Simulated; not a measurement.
# Fitting the LDA energy curve of DyBi

Symmetry: Fm-3m, No. 225, cubic system. The conventional cell has a = 6.309 Å, b = 6.309 Å, c = 6.309 Å, α = 90.00°, β = 90.00°, γ = 90.00°. Bi (site symmetry m-3m) is surrounded by 6 Dy at 3.15 Å. Dy (site symmetry m-3m) has 6 Bi at 3.15 Å as nearest neighbours.

The cell is a database's computed one, not the measured one.

The cell was scaled at fixed shape and fractions and run with an electronic-structure code, all-electron LAPW, scalar-relativistic; LDA, k mesh 7 × 7 × 7 on the cell of 2 atoms, fermi-dirac occupations of 0.05 eV, collinear spin, ferromagnetic start, no spin-orbit coupling. Energies are those that the program minimises, any entropy of the smearing included. For a metal such a mesh isn't converged to the digits shown. The magnetic state is the one that the start led to, which needn't be the lowest. Plain semilocal runs treat an open f shell poorly.

```tsv
V (Å³/atom)	energy over the lowest row (meV/atom)
29.5125	0.34
30.1404	0.00
30.7683	3.94
31.3962	11.71
32.0242	22.95
32.6521	?
33.2800	54.34
```

Fit the third-order Birch-Murnaghan form, give V0, B0 and B′, and predict the energy left open.

With y = (V0/V)^(2/3), E = E0 + (9 V0 B0/16) [(y - 1)³ B′ + (y - 1)² (6 - 4y)]. Least squares through the rows shown give V0 = 29.8715 Å³/atom, E0 = -0.41 meV, B0 = 54.44 GPa (1 eV/Å³ = 160.218 GPa) and B′ = 4.21, with a largest miss of 0.01 meV. At V = 32.6521 the form with these constants gives 37.26 meV; the run gave 37.26 meV an atom.

The LDA equation of state behind this (2 atoms in its input) took 8.5 min of wall time on 2 threads of Arm Neoverse V2. The host was shared, and the program was a development build.
